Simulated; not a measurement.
An 8-atom cell of InS started from a crystallographic database, 8 atoms and 76 valence electrons in a cell of about 199 Å³, was run 15 times in a plane-wave code, each time on 4 threads of Intel(R) Xeon(R) Platinum 8488C (Sapphire Rapids), with other jobs on the host.

```
                   run  k mesh  irreducible k  cutoff (eV)  plane waves  bands  SCF iterations  wall time  peak host memory (GiB)
       relaxation, PBE   6×2×6             32          420         4079     46              54          ?                       ?
    relaxation, r2SCAN   6×2×6             32          500         5057     46              46          ?                       ?
            bands, PBE   6×4×6             48          420         3925     44               6          ?                       ?
  single point, r2SCAN   6×4×6             48          500         5057     44               6          ?                       ?
   single point, HSE06   4×2×4             18          420         3925     44              14    2.2 min                     3.9
 single point, PBE+SOC   6×4×6             48          420         3925     88               8       44 s                       2
    single point, PBE0   4×2×4             18          420         3925     44              15    2.2 min                     3.9
     single point, LDA   6×4×6             48          420         3925     44               7      8.8 s                    0.71
    relaxation, PBEsol   6×2×6             32          420         3625     46              54       33 s                    0.76
     Γ phonons, PBEsol   6×2×6             40          420         3625     46              13          ?                       ?
field response, r2SCAN   4×2×6             28          500         5057     46              14          ?                       ?
   field response, PBE   4×2×6             28          420         3925     46              13       56 s                     1.8
single point, DDH-PBE0   4×2×4             18          420         3925     44              13    2.8 min                     3.9
       relaxation, LDA   6×2×6             32          420         3461     46              54          ?                       ?
 single point, r2SCAN0   4×2×4             18          500         5057     44              15    3.3 min                       6
```

Task: Estimate the missing times and memories.

Result:
```tsv
run	wall time	peak host memory (GiB)
field response, r2SCAN	2.2 min	2.8
relaxation, LDA	29 s	0.74
bands, PBE	12 s	0.86
relaxation, PBE	29 s	0.76
Γ phonons, PBEsol	2.4 min	2.1
single point, r2SCAN	13 s	1.2
relaxation, r2SCAN	55 s	1.2
```

Only the levels marked +SOC include spin-orbit coupling.
